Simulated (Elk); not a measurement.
# TiMo (Cmmm) in Elk: equation of state

How stiff is TiMo in PBE, and what volume does it want? The cell is scaled to several volumes.

Program: Elk 11.2.3 (patched build). These are calculated values, not measurements. Logs are shortened: lines on timing, memory, paths and dates and some standing lists are left out, and cuts for length are marked.

### Step 1. The crystal as given

Symmetry: Cmmm, No. 65, orthorhombic system. The conventional cell has a = 3.187 Å, b = 4.721 Å, c = 4.251 Å, α = 90.00°, β = 90.00°, γ = 90.00°. Mo (site symmetry mmm) has 4 Ti at 2.66 Å and 4 Mo at 2.85 Å as nearest neighbours. Around Ti (site symmetry mmm) lie 4 Mo at 2.66 Å and 4 Ti at 2.85 Å.

The cell comes from a database or a generator and needn't be the stable form of this composition.

### Step 2. Equation of state, PBE, 15.03 Å³/atom (volume scaled by 0.94)

Input file elk.in:

```
tasks
  0

xctype
  20

rgkmax
  10.0

gmaxvr
  20.0

lmaxapw
  10

lmaxo
  10

nrmtscf
  1.5

nxlo
  2

lorbcnd
  .true.

nempty
  8

epspot
  1e-06

epsengy
  1e-05

maxscl
  120

stype
  3

swidth
  0.001837466

tforce
  .true.

sppath
  './'

avec
  2.94993994873 -4.36949547686 0.00000000000
  2.94993994873 4.36949547686 0.00000000000
  0.00000000000 0.00000000000 7.86872081962

atoms
  2
  'Mo.in'
  1
  0.0000000000 0.0000000000 0.0000000000   0.000 0.000 0.000
  'Ti.in'
  1
  0.5000000000 0.5000000000 0.5000000000   0.000 0.000 0.000

ngridk
  10 10 6
```

Input file Mo.in:

```
 'Mo'                                       : spsymb
 'molybdenum'                               : spname
  -42.0000                                  : spzn
   174887.9214                              : spmass
  0.308607E-06    2.4400    48.6428    600    : rminsp, rmt, rmaxsp, nrmt
  15                                        : nstsp
   1   0   1   2.00000  T                   : nsp, lsp, ksp, occsp, spcore
   2   0   1   2.00000  T
   2   1   1   2.00000  T
   2   1   2   4.00000  T
   3   0   1   2.00000  T
   3   1   1   2.00000  T
   3   1   2   4.00000  T
   3   2   2   4.00000  T
   3   2   3   6.00000  T
   4   0   1   2.00000  F
   4   1   1   2.00000  F
   4   1   2   4.00000  F
   4   2   2   3.00000  F
   4   2   3   2.00000  F
   5   0   1   1.00000  F
   1                                        : apword
    0.1500   0  F                           : apwe0, apwdm, apwve
   0                                        : nlx
   6                                        : nlorb
   0   2                                    : lorbl, lorbord
    0.1500   0  F                           : lorbe0, lorbdm, lorbve
    0.1500   1  F
   1   2                                    : lorbl, lorbord
    0.1500   0  F                           : lorbe0, lorbdm, lorbve
    0.1500   1  F
   2   2                                    : lorbl, lorbord
    0.1500   0  F                           : lorbe0, lorbdm, lorbve
    0.1500   1  F
   0   2                                    : lorbl, lorbord
    0.1500   0  F                           : lorbe0, lorbdm, lorbve
   -2.3643   0  T
   1   2                                    : lorbl, lorbord
    0.1500   0  F                           : lorbe0, lorbdm, lorbve
   -1.3863   0  T
   2   2                                    : lorbl, lorbord
    0.1500   0  F                           : lorbe0, lorbdm, lorbve
   -0.1404   0  T
```

Input file Ti.in:

```
 'Ti'                                       : spsymb
 'titanium'                                 : spname
  -22.0000                                  : spzn
   87256.20317                              : spmass
  0.426401E-06    2.2600    49.1981    500    : rminsp, rmt, rmaxsp, nrmt
   9                                        : nstsp
   1   0   1   2.00000  T                   : nsp, lsp, ksp, occsp, spcore
   2   0   1   2.00000  T
   2   1   1   2.00000  T
   2   1   2   4.00000  T
   3   0   1   2.00000  F
   3   1   1   2.00000  F
   3   1   2   4.00000  F
   3   2   2   2.00000  F
   4   0   1   2.00000  F
   1                                        : apword
    0.1500   0  F                           : apwe0, apwdm, apwve
   0                                        : nlx
   5                                        : nlorb
   0   2                                    : lorbl, lorbord
    0.1500   0  F                           : lorbe0, lorbdm, lorbve
    0.1500   1  F
   1   2                                    : lorbl, lorbord
    0.1500   0  F                           : lorbe0, lorbdm, lorbve
    0.1500   1  F
   2   2                                    : lorbl, lorbord
    0.1500   0  F                           : lorbe0, lorbdm, lorbve
    0.1500   1  F
   0   2                                    : lorbl, lorbord
    0.1500   0  F                           : lorbe0, lorbdm, lorbve
   -2.2872   0  T
   1   2                                    : lorbl, lorbord
    0.1500   0  F                           : lorbe0, lorbdm, lorbve
   -1.4164   0  T
```

Potentials or basis: APW+lo converged.

On the command line:

```console
$ OMP_NUM_THREADS=2 elk
```

INFO.OUT:

```text
┌─────────────────────────┐
│ Elk code version 11.2.3 │
└─────────────────────────┘

All units are atomic (Hartree, Bohr, etc.)

┌─────────────────────────────────────────────────┐
│ Ground-state run starting from atomic densities │
└─────────────────────────────────────────────────┘

Lattice vectors :
   2.949939949      -4.369495477       0.000000000
   2.949939949       4.369495477       0.000000000
   0.000000000       0.000000000       7.868720820

Reciprocal lattice vectors :
   1.064968341     -0.7189829284       0.000000000
   1.064968341      0.7189829284      -0.000000000
  -0.000000000       0.000000000      0.7985014911

Unit cell volume      :    202.8516768
Brillouin zone volume :    1.222815692

Muffin-tin inner radius fraction :   0.1000000000E-01

Nuclei treated as point charges

Species : 1 (Mo)
 parameters loaded from : Mo.in
 name : molybdenum
 nuclear charge    :   -42.00000000
 electronic charge :    42.00000000
 atomic mass :    174887.9214
 muffin-tin radius :    2.440000000
 number of radial points in muffin-tin :    897
 inner part over the whole radius :   0.9877020875E-02
 number on inner part of muffin-tin    :    643
 approximate nuclear radius :   0.8334154960E-04
 number of mesh points to nuclear radius :    331
 atomic positions (lattice), magnetic fields (Cartesian) :
  1 :   0.00000000  0.00000000  0.00000000    0.00000000  0.00000000  0.00000000

Species : 2 (Ti)
 parameters loaded from : Ti.in
 name : titanium
 nuclear charge    :   -22.00000000
 electronic charge :    22.00000000
 atomic mass :    87256.20317
 muffin-tin radius :    2.260000000
 number of radial points in muffin-tin :    749
 inner part over the whole radius :   0.9957523981E-02
 number on inner part of muffin-tin    :    532
 approximate nuclear radius :   0.6805665174E-04
 number of mesh points to nuclear radius :    259
 atomic positions (lattice), magnetic fields (Cartesian) :
  1 :   0.50000000  0.50000000  0.50000000    0.00000000  0.00000000  0.00000000

Total number of atoms per unit cell :    2
Total muffin-tin volume :    109.2015931
 ratio of muffin-tin to unit cell volume :   0.5383322180

Spin treatment :
 spin-unpolarised

Number of Bravais lattice symmetries :    8
Number of crystal symmetries         :    8
Crystal has inversion symmetry
Real symmetric eigensolver will be used

k-point grid :     10    10     6
k-point offset :    0.000000000       0.000000000       0.000000000
k-point set is reduced with full crystal symmetry group
Total number of k-points :      124

Muffin-tin radius times maximum |G+k| :    10.00000000
 using average radius
Maximum |G+k| for APW functions       :    4.255319149
Maximum (1/2)|G+k|²                   :    9.053870530
Maximum |G| for potential and density :    20.00000000
Constant for pseudocharge density :   12
 order of it for each species :   19  19
 order of it for pair densities of each species (exact exchange by exxq0 0: 23) :   19  18
Radial integration step length :    1

G-vector grid sizes :     35    35    54
Number of G-vectors :    27363

Maximum angular momentum used for
 APW functions            :   10
 outer part of muffin-tin :   10
 inner part of muffin-tin :    2

Total nuclear charge    :   -64.00000000
Total core charge       :    38.00000000
Total valence charge    :    26.00000000
Total excess charge     :    0.000000000
Total electronic charge :    64.00000000

Effective Wigner radius, rₛ :   0.9112481778

Number of empty states         :     16
Total number of valence states :     30
Total number of core states    :     38

Conduction state local-orbitals added automatically
Third-order local-orbitals added for an l without core states : F
Total number of local-orbitals :    305

Exchange-correlation functional :     20     0     0
 Perdew-Burke-Ernzerhof, Phys. Rev. Lett. 77, 3865 (1996)
 gradient requirement :    1
 generalised gradient approximation (GGA)

Smearing type :    3
[... 16 lines left out ...]

Energies :
 Fermi                       :     0.28975678016201
 sum of occupied eigenvalues :     -2903.9252830464
 electron kinetic            :      5054.9858156123
 core electron kinetic       :      4895.7021255667
 Coulomb                     :     -9793.1384828549
 Coulomb potential           :     -7748.5715715453
 nuclear-nuclear             :     -661.99006535387
 electron-nuclear            :     -10531.097422995
 Madelung                    :     -5918.8526970823
 xc potential                :     -210.33952711346
 exchange                    :     -162.68146987901
 correlation                 :     -3.1768004029275
 electron entropic           :    -0.85562197297642E-03
 total energy                :     -4904.0117931465

Density of states at Fermi energy :    75.74305666
 (states/Hartree/unit cell)

Estimated indirect band gap :   0.6793553228E-03
 from k-point 108 to k-point 34
Estimated direct band gap   :   0.4544891361E-02
 at k-point 76

Charges :
 core                        :    38.00000000
 valence                     :    26.00000000
 interstitial                :    3.891118468
 muffin-tins (core leakage)
  species : 1 (Mo)
   atom 1                    :    39.36089382     (  0.7937386926E-07)
  species : 2 (Ti)
   atom 1                    :    20.74798772     ( -0.7435737039E-06)
 total in muffin-tins        :    60.10888153
 total calculated charge     :    64.00000313
 total charge                :    64.00000000
 error                       :   0.3134607226E-05

┌─────────────────┐
│ Loop number : 2 │
└─────────────────┘

Energies :
 Fermi                       :     0.29143510145508
 sum of occupied eigenvalues :     -2903.9668568344
 electron kinetic            :      5055.0560690722
 core electron kinetic       :      4895.6748595295
 Coulomb                     :     -9793.3135859581
 Coulomb potential           :     -7748.2151134635
 nuclear-nuclear             :     -661.99006535387
 electron-nuclear            :     -10531.806456746
 Madelung                    :     -5919.2060292264
 xc potential                :     -210.80781244314
 exchange                    :     -162.68411840662
 correlation                 :     -3.1769363039445
 electron entropic           :    -0.85083749379554E-03
 total energy                :     -4904.1194224340

Density of states at Fermi energy :    75.90897706
 (states/Hartree/unit cell)

Estimated indirect band gap :   0.2947917463E-03
 from k-point 85 to k-point 102
Estimated direct band gap   :   0.5129009829E-02
 at k-point 105

Charges :
 core                        :    38.00000000
 valence                     :    26.00000000
 interstitial                :    3.887215962
 muffin-tins (core leakage)
  species : 1 (Mo)
   atom 1                    :    39.42160504     (  0.7574993077E-07)
  species : 2 (Ti)
   atom 1                    :    20.69117900     ( -0.7435720590E-06)
 total in muffin-tins        :    60.11278404
 total calculated charge     :    64.00000307
 total charge                :    64.00000000
 error                       :   0.3072391507E-05

RMS change in Kohn-Sham potential (target) :   0.2686958451     (  0.1000000000E-05)
Absolute change in total energy (target)   :   0.1076292874     (  0.1000000000E-04)

[... 16 loops left out; their totals and residuals stand in TOTENERGY.OUT and RMSDVS.OUT ...]

┌──────────────────┐
│ Loop number : 19 │
└──────────────────┘

Energies :
 Fermi                       :     0.46186561721417
 sum of occupied eigenvalues :     -2896.6694062098
 electron kinetic            :      5060.5937133525
 core electron kinetic       :      4895.3565657316
 Coulomb                     :     -9797.8096182222
 Coulomb potential           :     -7740.9470305678
 nuclear-nuclear             :     -661.99006535387
 electron-nuclear            :     -10548.001544924
 Madelung                    :     -5927.3361029383
 xc potential                :     -216.31608899443
 exchange                    :     -163.02249234635
 correlation                 :     -3.1744774114550
 electron entropic           :    -0.58532029521017E-03
 total energy                :     -4903.4134599478

Density of states at Fermi energy :    52.07392423
 (states/Hartree/unit cell)

Estimated indirect band gap :   0.3372366762E-03
 from k-point 84 to k-point 71
Estimated direct band gap   :   0.4010731500E-02
 at k-point 115

Charges :
 core                        :    38.00000000
 valence                     :    26.00000000
 interstitial                :    3.534314553
 muffin-tins (core leakage)
  species : 1 (Mo)
   atom 1                    :    40.20607558     ( -0.5285489380E-08)
  species : 2 (Ti)
   atom 1                    :    20.25960987     ( -0.7436374663E-06)
 total in muffin-tins        :    60.46568545
 total calculated charge     :    64.00000407
 total charge                :    64.00000000
 error                       :   0.4070690323E-05

RMS change in Kohn-Sham potential (target) :   0.2711261186E-07 (  0.1000000000E-05)
Absolute change in total energy (target)   :   0.3449697942E-05 (  0.1000000000E-04)

Convergence targets achieved

┌──────────────────┐
│ Loop number : 20 │
└──────────────────┘

Energies :
 Fermi                       :     0.46186563326904
 sum of occupied eigenvalues :     -2896.6694052829
 electron kinetic            :      5060.5937142439
 core electron kinetic       :      4895.3565663162
 Coulomb                     :     -9797.8096183040
 Coulomb potential           :     -7740.9470310000
 nuclear-nuclear             :     -661.99006535387
 electron-nuclear            :     -10548.001544612
 Madelung                    :     -5927.3361028040
 xc potential                :     -216.31608852682
 exchange                    :     -163.02249234868
 correlation                 :     -3.1744774108752
 electron entropic           :    -0.58532030740390E-03
 total energy                :     -4903.4134591400

Density of states at Fermi energy :    52.07392514
 (states/Hartree/unit cell)

Estimated indirect band gap :   0.3372358376E-03
 from k-point 84 to k-point 71
Estimated direct band gap   :   0.4010730506E-02
 at k-point 115

Charges :
 core                        :    38.00000000
 valence                     :    26.00000000
 interstitial                :    3.534314550
 muffin-tins (core leakage)
  species : 1 (Mo)
   atom 1                    :    40.20607553     ( -0.5285230031E-08)
  species : 2 (Ti)
   atom 1                    :    20.25960992     ( -0.7436381146E-06)
 total in muffin-tins        :    60.46568545
 total calculated charge     :    64.00000407
 total charge                :    64.00000000
 error                       :   0.4070690935E-05

┌──────────────────────────────┐
│ Self-consistent loop stopped │
└──────────────────────────────┘

Wrote STATE.OUT

Warning : forces can be off the total's slope at a low rgkmax or by a GGA

Forces :
 species :    1 (Mo)
  atom :    1
   Hellmann-Feynman          :     0.00000000    0.00000000    0.00000000
   IBS                       :     0.00000000    0.00000000    0.00000000
   total force               :     0.00000000    0.00000000    0.00000000
   total magnitude           :     0.00000000
 species :    2 (Ti)
  atom :    1
   Hellmann-Feynman          :     0.00000000    0.00000000    0.00000000
   IBS                       :     0.00000000    0.00000000    0.00000000
   total force               :     0.00000000    0.00000000    0.00000000
   total magnitude           :     0.00000000
```

It took 3 min on 2 threads of Arm Neoverse V2, shared host; peak memory 0.22 GiB.

Results:

* Free energy: -133428.6776 eV
* Band gap on the k mesh: none (metal or under the smearing width)
* Density of states at the Fermi level: 1.91 states/eV per cell

### Step 3. Equation of state, PBE, 15.35 Å³/atom (volume scaled by 0.96)

elk.in: that of step 2 with these lines changed.

```diff
@@ -52,5 +52,5 @@
 avec
-  2.94993994873 -4.36949547686 0.00000000000
-  2.94993994873 4.36949547686 0.00000000000
-  0.00000000000 0.00000000000 7.86872081962
+  2.97071485829 -4.40026758546 0.00000000000
+  2.97071485829 4.40026758546 0.00000000000
+  0.00000000000 0.00000000000 7.92413617235
```

Mo.in is that of step 2.

Ti.in is that of step 2.

Potentials or basis: APW+lo converged.

On the command line:

```console
$ OMP_NUM_THREADS=2 elk
```

Run time: 3.1 min. Hardware: 2 threads of Arm Neoverse V2, shared host; peak memory 0.22 GiB.

It converged, with:

```
Free energy                          : -133428.7158 eV
Band gap on the k mesh               : none (metal or under the smearing width)
Density of states at the Fermi level : 2.01 states/eV per cell
```

### Step 4. Equation of state, PBE, 15.67 Å³/atom (volume scaled by 0.98)

elk.in: that of step 3 with these lines changed.

```diff
@@ -52,5 +52,5 @@
 avec
-  2.97071485829 -4.40026758546 0.00000000000
-  2.97071485829 4.40026758546 0.00000000000
-  0.00000000000 0.00000000000 7.92413617235
+  2.99120319429 -4.43061521754 0.00000000000
+  2.99120319429 4.43061521754 0.00000000000
+  0.00000000000 0.00000000000 7.97878711442
```

Mo.in is that of step 3.

Ti.in is that of step 3.

On the command line:

```console
$ OMP_NUM_THREADS=2 elk
```

Wall time 3.1 min (2 threads of Arm Neoverse V2, shared host); peak memory 0.22 GiB.

The run converged. Its results:

| Property | Result |
| --- | --- |
| Free energy | -133428.7372 eV |
| Band gap on the k mesh | none (metal or under the smearing width) |
| Density of states at the Fermi level | 2.10 states/eV per cell |

### Step 5. Equation of state, PBE, 16.31 Å³/atom (volume scaled by 1.02)

elk.in: that of step 4 with these lines changed.

```diff
@@ -52,5 +52,5 @@
 avec
-  2.99120319429 -4.43061521754 0.00000000000
-  2.99120319429 4.43061521754 0.00000000000
-  0.00000000000 0.00000000000 7.97878711442
+  3.03135836436 -4.49009366002 0.00000000000
+  3.03135836436 4.49009366002 0.00000000000
+  0.00000000000 0.00000000000 8.08589770901
```

Mo.in is that of step 4.

Ti.in is that of step 4.

On the command line:

```console
$ OMP_NUM_THREADS=2 elk
```

Wall time 3.2 min (2 threads of Arm Neoverse V2, shared host); peak memory 0.23 GiB.

It converged, with:

```
Free energy                          : -133428.7355 eV
Band gap on the k mesh               : none (metal or under the smearing width)
Density of states at the Fermi level : 2.25 states/eV per cell
```

### Step 6. Equation of state, PBE, 16.63 Å³/atom (volume scaled by 1.04)

elk.in: that of step 5 with these lines changed.

```diff
@@ -52,5 +52,5 @@
 avec
-  3.03135836436 -4.49009366002 0.00000000000
-  3.03135836436 4.49009366002 0.00000000000
-  0.00000000000 0.00000000000 8.08589770901
+  3.05104306126 -4.51925092942 0.00000000000
+  3.05104306126 4.51925092942 0.00000000000
+  0.00000000000 0.00000000000 8.13840500964
```

Mo.in is that of step 5.

Ti.in is that of step 5.

Potentials or basis: APW+lo converged.

On the command line:

```console
$ OMP_NUM_THREADS=2 elk
```

Wall time 3.2 min (2 threads of Arm Neoverse V2, shared host); peak memory 0.23 GiB.

The run converged. Its results:

| Item | Value |
| --- | --- |
| Free energy | -133428.7151 eV |
| Band gap on the k mesh | none (metal or under the smearing width) |
| Density of states at the Fermi level | 2.30 states/eV per cell |

### Step 7. Equation of state, PBE, 16.95 Å³/atom (volume scaled by 1.06)

elk.in: that of step 6 with these lines changed.

```diff
@@ -52,5 +52,5 @@
 avec
-  3.05104306126 -4.51925092942 0.00000000000
-  3.05104306126 4.51925092942 0.00000000000
-  0.00000000000 0.00000000000 8.13840500964
+  3.07047698053 -4.54803674329 0.00000000000
+  3.07047698053 4.54803674329 0.00000000000
+  0.00000000000 0.00000000000 8.19024338180
```

Mo.in is that of step 6.

Ti.in is that of step 6.

On the command line:

```console
$ OMP_NUM_THREADS=2 elk
```

Run time: 3 min. Hardware: 2 threads of Arm Neoverse V2, shared host; peak memory 0.23 GiB.

It converged, with:

```yaml
Free_energy: -133428.6833 eV
Band_gap_on_the_k_mesh: none (metal or under the smearing width)
Density_of_states_at_the_Fermi_level: 2.36 states/eV per cell
```

### Step 8. Equation of state, PBE

Potentials or basis: APW+lo converged.

This step only gathers the single runs of the series.

Results:

```
Equilibrium volume                        : 15.96 Å³/atom
Bulk modulus at fixed shape and positions : 175 GPa
Pressure derivative of the bulk modulus   : 3.8
```

Energy against volume, from the lowest point:
| volume (Å³/atom) | energy (meV/atom) |
| --- | --- |
| 15.030 | 32.85 |
| 15.350 | 13.73 |
| 15.669 | 3.04 |
| 15.989 | 0.00 |
| 16.309 | 3.89 |
| 16.629 | 14.08 |
| 16.948 | 30.00 |

Caveat: the cell was scaled at fixed shape and fractional positions, which overstates the stiffness of a crystal with free parameters, most of all of layers and chains.
